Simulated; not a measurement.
**Ni2H: the effect of starting spin order**

Ni2H:

```
Ni H
1.0
     2.51556    0.00000    0.00000
    -1.25778    2.17854    0.00000
     0.00000    0.00000    4.18371
Ni H
2 1
Direct
  0.00000 0.00000 0.77057
  0.66667 0.33333 0.28870
  0.33333 0.66667 0.02474
```

The cell comes from a database or a generator and needn't be the stable form of this composition.

Alike in all runs:

```yaml
Program: an electronic-structure code
Task: single point
Functional: PBE
Potentials_or_basis: built-in PAW
Cutoff: "420 eV (not typed: the program's choice for these potentials)"
Occupations: fermi-dirac, width 0.05 eV
```

```csv
starting spin order,k mesh,spin,starting moments,energy over the lowest run (meV/atom),final net moment (μB),final largest site moment (μB)
spin off,12 × 12 × 7,no spin polarisation,-,4.1,0.00,0.00
fm,12 × 12 × 7,"collinear spin, ferromagnetic start","[1.0, 1.0, 0.0] μB",3.4,0.42,0.23
afm,12 × 12 × 7,"collinear spin, antiferromagnetic start","[1.0, -1.0, 0.0] μB",?,?,?
ferri,12 × 12 × 7,"collinear spin, ferrimagnetic start","[1.0, -0.5, 0.0] μB",3.4,0.42,0.23
random,12 × 12 × 7,"collinear spin, random start","[1.15, 1.15, 0.0] μB",3.4,0.42,0.23
noncollinear,9 × 9 × 5,"non-collinear spin, random start","[[-0.246, 0.745, -0.841], [-0.97, 0.142, 0.601], [0.0, 0.0, -0.0]] μB",0.0,0.00,0.00
```

Question: What does the run with starting spin order afm give?

Answer: Energy over the lowest run 3.4 meV/atom; final net moment -0.42 μB; final largest site moment 0.23 μB.

Caveats: the starting moments weren't kept (some runs).

Timing: 6 timed runs behind this (PBE single point; inputs of 3 atoms) needed 2.7 to 38 s of wall time each (median 16 s), on 2 threads of Arm Neoverse V2. Launch command: `dft run input.yaml --threads 2 --pin off --max-ram 5632MiB --backend cpu --events-out ev --progress --plain --runs-dir out`. The hosts were shared, and the program was a development build.
